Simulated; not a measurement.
## MnO2 under changes of volume

One of the cells (10.839 Å³/atom); the others are scaled copies at fixed shape and fractional positions:

```
CELL_PARAMETERS angstrom
2.85658 0.00000 0.00000
-1.42829 2.47387 0.00000
0.00000 0.00000 4.60137
ATOMIC_POSITIONS crystal
Mn 0.00000 0.00000 0.50000
O 0.33333 0.66667 0.70629
O 0.66667 0.33333 0.29371
```

Measurements of this composition are mostly on another form, of space group No. 136.

```yaml
Program: an electronic-structure code
Functional: r2SCAN
Potentials_or_basis: all-electron LAPW, scalar-relativistic
Cutoff: 418 eV (chosen from the basis error)
Basis_error_allowed: 0.002 eV/atom
k_mesh: 11 × 11 × 6
Occupations: fermi-dirac, width 0.05 eV
Spin: collinear spin, ferromagnetic start
Starting_moments: "[4.0, 0.0, 0.0] μB"
```

```tsv
volume (Å³/atom)	energy over the lowest point (meV/atom)	pressure (GPa)	gap on the mesh (eV)	largest force (eV/Å)
10.189	24.31	13.7	1.73	0.908
10.405	9.50	8.3	1.81	0.547
10.622	1.66	3.4	1.89	0.215
10.839	0.00	-0.9	1.96	0.089
11.056	3.90	-4.8	2.02	0.370
11.273	?	?	?	?
11.489	26.01	-11.3	2.02	0.864
```

**Question.** What does the run at 11.273 Å³/atom give?

**Answer.** Energy over the lowest point 12.74 meV/atom; pressure -8.2 GPa; gap on the mesh 2.07 eV; largest force 0.627 eV/Å.

Worked out: A Birch-Murnaghan fit of order 3 (a polynomial in V^(-2/3)) to the other rows has its minimum at 10.79 Å³/atom with B0 = V·E''(V) = 209 GPa and B' = 4.7 at fixed shape and positions, which overstates the stiffness. It gives 12.78 meV/atom at 11.273 Å³/atom, against the run's 12.74, and -dE/dV = -8.2 GPa, against -8.2. A parabola through the other rows of the gap, of slope 0.68 eV per unit of ln V there, gives 2.02 eV, against the run's 2.07.

Energies are extrapolated to zero smearing.

Caveats: an odd mesh through Γ misses points on the zone boundary, where band edges often lie; a cell with one magnetic atom can't hold antiferromagnetic order, which such compounds often take.

The runs don't all hold the same shells in valence.

Time and hardware: 7 timed runs behind this (r2SCAN single point; inputs of 3 atoms) took 22 to 23 s of wall time each (median 23 s), on 4 threads of Arm Neoverse V2. Launch command: `dft run input.yaml --threads 4 --pin off --max-ram 12288MiB --backend cpu --events-out ev --progress --plain --runs-dir out`. The hosts were shared, and the program was a development build.
